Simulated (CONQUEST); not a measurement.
Here is a CONQUEST 1.3 calculation.

File Conquest_input:

```
IO.Title ScF3
IO.Coordinates coords.dat
IO.FractionalAtomicCoords T
IO.Iprint 2
IO.Iprint_init 1
General.NumberOfSpecies 2
General.PseudopotentialType hamann
AtomMove.TypeOfRun static
AtomMove.FullStress T
Grid.GridCutoff 150
DM.SolutionMethod diagon
Diag.MPMesh T
Diag.GammaCentred T
Diag.MPMeshX 7
Diag.MPMeshY 7
Diag.MPMeshZ 7
Diag.kT 0.00183747
minE.SCTolerance 1e-6
SC.MaxIters 100
IO.AtomChargeOutput T
%block ChemicalSpeciesLabel
1 44.960 Sc
2 19.000 F
%endblock
```

The input coords.dat:

```
    7.5824315888     0.0000000000     0.0000000000
    0.0000000000     7.5824315888     0.0000000000
    0.0000000000     0.0000000000     7.5824315888
4
  0.0000000000   0.0000000000   0.0000000000 1 T T T
  0.5000000000   0.0000000000   0.0000000000 2 T T T
  0.0000000000   0.5000000000   0.0000000000 2 T T T
  0.0000000000   0.0000000000   0.5000000000 2 T T T
```

Potentials or basis: PseudoDojo NC PBE, SZP, grid cutoff 150 Ha.

Run with:

```console
$ Conquest
```

(1) Estimate the Mulliken charges.

(2) What does it give for the band gap on the k mesh?

Answers

(1) Sc +1.18; F -0.39 e.

(2) 5.84 eV, indirect (least direct gap 6.30 eV).

Caveat: the atomic basis is small; an odd mesh through Γ misses points on the zone boundary, where band edges often lie; the basis of atomic orbitals isn't converged, which shifts pressures, moduli and gaps.

Time and hardware: the PBE single point behind this took 30 s of wall time on one thread of Intel Xeon Platinum 8488C (Sapphire Rapids). The host was shared, so the time is rough.
